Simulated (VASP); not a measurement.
# A shortcut in VASP and its error: response to an epitaxial strain

The shortcut: only the atoms relax, so c stays. The error is the difference from a run with the tightest settings of the same material, so other plain settings of the shortcut have their share in it. Wanted: D ln c / d ln a, c relaxed at each in-plane lattice within 0.03 d ln c / d ln a; biaxial modulus within 3 %.

| Material | Functional | D ln c / d ln a, c relaxed at each in-plane lattice: error (d ln c / d ln a) | Biaxial modulus: error | Worst error over its tolerance |
|---|---|---|---|---|
| Cu₃N (Pm-3m) | PBE | 0.455 | 8.7 % | 15 |
| CdSe (P6_3mc) | PBE+D3(BJ) | 0.924 | 48 % | 31 |
| BaTiO₃ (P4mm) | PBE+D3(BJ) | 1.420 | 46 % | 47 |
| AlP (F-43m) | PBE | 0.973 | 47 % | 32 |
| HfS₂ (P-3m1) | PBE+D3(BJ) | 0.384 | 3.7 % | 13 |
| MgO (P-6m2) | PBE | 0.097 | 0.35 % | 3.2 |

6 of the 6 shortcut inputs miss the tolerance; the largest miss is BaTiO₃ (P4mm), at 47 times it.

Time and hardware: 6 timed runs behind this (inputs of 2 to 8 atoms) took 13 min to 1.8 h of wall time each (median 42 min), on 4 MPI ranks of various AMD EPYC and Intel Xeon processors. The hosts were shared with other jobs, which can slow a run.
